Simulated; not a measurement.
Crystal: B5W2.

```xyz
7
Lattice="1.5055 0.8692 6.9767 -1.5055 0.8692 6.9767 0.0000 -1.7384 6.9767" Properties=species:S:1:pos:R:3 pbc="T T T"
W     0.0000    0.0000   19.3603
W     0.0000    0.0000    1.5698
B     0.0000    0.0000   10.4650
B     0.0000    0.0000   13.9603
B     0.0000    0.0000    6.9697
B     0.0000    0.0000   17.0370
B     0.0000    0.0000    3.8930
```

* Program: an electronic-structure code
* Task: relaxation of cell and atoms
* Functional: PBE
* Potentials or basis: built-in PAW
* Cutoff: 420 eV (not typed: the program's choice for these potentials)
* k mesh: 7 × 7 × 7
* Occupations: fermi-dirac, width 0.05 eV
* Spin: no spin polarisation

At the start: volume 7.83 Å³/atom.

Task: How do energy, volume and symmetry change on relaxing?

Result: It ends after 9 steps and the volume is 8.44 Å³/atom (+7.9 %); space group R-3m (No. 166, to 0.05 Å).

Step by step:
```tsv
step	energy change (eV)	largest force (eV/Å)	volume (Å³)
1	0.0000	0.4837	54.78
2	-0.3562	0.2148	58.79
3	-0.3775	0.1232	59.05
4	-0.3800	0.0784	59.08
5	-0.3814	0.0097	59.09
6	-0.3815	0.0015	59.08
7	-0.3906	0.0018	59.08
8	-0.3906	0.0003	59.11
9	-0.3907	0.0003	59.11
```

Final structure:
```cif
data_structure
_symmetry_space_group_name_H-M 'P 1'
_symmetry_Int_Tables_number 1
_cell_length_a 7.3361
_cell_length_b 7.3361
_cell_length_c 7.3361
_cell_angle_alpha 24.373
_cell_angle_beta 24.373
_cell_angle_gamma 24.373
_cell_volume 59.11
loop_
_atom_site_label
_atom_site_type_symbol
_atom_site_fract_x
_atom_site_fract_y
_atom_site_fract_z
_atom_site_occupancy
W1 W 0.92363 0.92363 0.92363 1
W2 W 0.07637 0.07637 0.07637 1
B1 B 0.50000 0.50000 0.50000 1
B2 B 0.66902 0.66902 0.66902 1
B3 B 0.33098 0.33098 0.33098 1
B4 B 0.81466 0.81466 0.81466 1
B5 B 0.18534 0.18534 0.18534 1
```

Caveat: the plane-wave basis is chosen anew once the cell has moved, so the energies of steps on either side of that aren't comparable.

The PBE cell relaxation behind this (7 atoms in its input) took 10 s of wall time on 4 threads of Arm Neoverse V1, with a peak memory of 0.41 GiB. Launch command: `dft run input.yaml --threads 4 --pin off --max-ram 11264MiB --backend cpu --events-out ev --progress --plain --runs-dir out`. The host was shared with other jobs. The program was a development build.
